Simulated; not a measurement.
Step by step: YZn, relaxation of cell and atoms

Method: DFT, PBE, all-electron LAPW, scalar-relativistic.

Command: `dft run input.yaml --threads 1 --pin off --max-ram 2048MiB --backend cpu --events-out ev --progress --plain --runs-dir out` The run took about 29 s on 1 thread of a shared machine.

```yaml
crystal:
  lattice:
    - [3.5240379453, 0.0, 0.0]
    - [0.0, 3.5240379453, 0.0]
    - [0.0, 0.0, 3.5240379453]
  atoms:
    - { symbol: "Y", position: [0.0, 0.0, 0.0] }
    - { symbol: Zn, position: [0.5, 0.5, 0.5] }
kpoints:
  mp_grid: { grid: [9, 9, 9] }
scf:
  occupations: { method: fermi_dirac, width: 0.05 }
hamiltonian:
  xc: pbe
  pseudopotentials: { kind: all_electron, lapw: { basis_error: 0.001 } }
output:
  forces: true
  stress: true
relax:
  f_tol: 0.005
  max_steps: 80
  cell: {}
```

Spin polarisation is left out, and whether a magnetic state lies lower isn't shown here.

The cell comes from COD entry 1539459, which wasn't checked; take it as a given geometry. The listed cell was then made from it by scaling, straining or moving an atom.

Each frame lists the cell vectors (Å), then Cartesian positions (Å); symmetry keeps all forces zero. Free energies count from the first step, -140993.0679 eV.

The walk took 5 evaluations in all; steps that aren't listed are left out.

Step 1: E = 0.0 meV, P = 3.04 GPa

```
cell 3.5240 0.0000 0.0000 0.0000 3.5240 0.0000 0.0000 0.0000 3.5240
Y     0.0000    0.0000    0.0000
Zn    1.7620    1.7620    1.7620
```

Step 2: E = -14.7 meV, P = -1.23 GPa

```
cell 3.6031 0.0000 0.0000 0.0000 3.6031 0.0000 0.0000 0.0000 3.6031
Y     0.0000    0.0000    0.0000
Zn    1.8015    1.8015    1.8015
```

How does the relaxation end?

It converges, with a = 3.578 Å, b = 3.578 Å, c = 3.578 Å, α = 90.00°, β = 90.00°, γ = 90.00° (conventional cell, space group Pm-3m). The last solve (on a basis chosen afresh for the final cell, so its energy is not quite comparable) gives E = -18.6 meV, P = 0.00 GPa:
```
cell 3.5779 0.0000 0.0000 0.0000 3.5779 0.0000 0.0000 0.0000 3.5779
Y     0.0000    0.0000    0.0000
Zn    1.7889    1.7889    1.7889
```
